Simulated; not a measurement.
Wanted: the native input for a run.

```
Task                : relaxation of cell and atoms
Functional          : r2SCAN
Dispersion          : D3(BJ)
Potentials or basis : built-in PAW
Cutoff              : 500 eV (not typed: the program's choice for these potentials)
k mesh              : 7 × 7 × 7
Occupations         : fermi-dirac, width 0.05 eV
Spin                : collinear spin, ferromagnetic start
Starting moments    : [7.0, 0.0, 0.0, 0.0] μB
```

GdPd3:

```
CELL_PARAMETERS angstrom
4.08000 0.00000 0.00000
0.00000 4.08000 0.00000
0.00000 0.00000 4.08000
ATOMIC_POSITIONS crystal
Gd 0.00000 0.00000 0.00000
Pd 0.50000 0.50000 0.00000
Pd 0.50000 0.00000 0.50000
Pd 0.00000 0.50000 0.50000
```

The input as run:

input.yaml

```yaml
crystal:
  lattice:
    - [4.08, 0.0, 0.0]
    - [0.0, 4.08, 0.0]
    - [0.0, 0.0, 4.08]
  atoms:
    - { symbol: Gd, position: [0.0, 0.0, 0.0], spin: 7.0 }
    - { symbol: Pd, position: [0.5, 0.5, 0.0] }
    - { symbol: Pd, position: [0.5, 0.0, 0.5] }
    - { symbol: Pd, position: [0.0, 0.5, 0.5] }
hamiltonian:
  xc: r2scan
  pseudopotentials: { kind: paw }
  dispersion: d3bj
magnetization:
  spin_polarized: true
kpoints:
  mp_grid: { grid: [7, 7, 7] }
scf:
  occupations: { method: fermi_dirac, width: 0.05 }
output:
  forces: true
  stress: true
  eigenvalues: true
relax:
  f_tol: 0.01
  max_steps: 40
  cell: { stress_tol: 0.05 }
```

Potentials or basis: built-in PAW.

Run with:

```sh
$ dft run input.yaml --threads 2 --pin off --max-ram 5120MiB --backend cpu --events-out ev --progress --plain --runs-dir out
```

It gave:

The relaxed volume is 17.05 Å³/atom and the relaxed cell is a = 4.085 Å, b = 4.085 Å, c = 4.085 Å, α = 90.00°, β = 90.00°, γ = 90.00°. The space group after relaxing (to 0.05 Å) is Pm-3m (No. 221). The energy gained by relaxing is 0.1 meV/atom, the ionic steps are 3 and the pressure after relaxing is 0.0 GPa. The band gap on the k mesh is none (metal or under the smearing width) and the net moment is 7.06 μB per cell. The absolute moment is 7.22 μB per cell and the site moments are Gd +7.01; Pd -0.02 μB.

Caveat: the magnetic or orbital state may not be the lowest; the plane-wave basis is chosen anew once the cell has moved, so the energies of steps on either side of that aren't comparable; spin-orbit coupling is left out, which moves the levels of the heavy elements; without U or exact exchange the f levels are misplaced, which can shift volumes; pairwise dispersion overbinds metals, which lowers pressure and volume; the PAW data sets come from PBE, with cores solved anew for the run's functional, which leaves a small shift of forces and pressure; the dispersion damping was fitted for another functional or another form of the correction.

Run time: 91 s on 2 threads of Arm Neoverse N1 (shared host), peak memory 0.58 GiB.
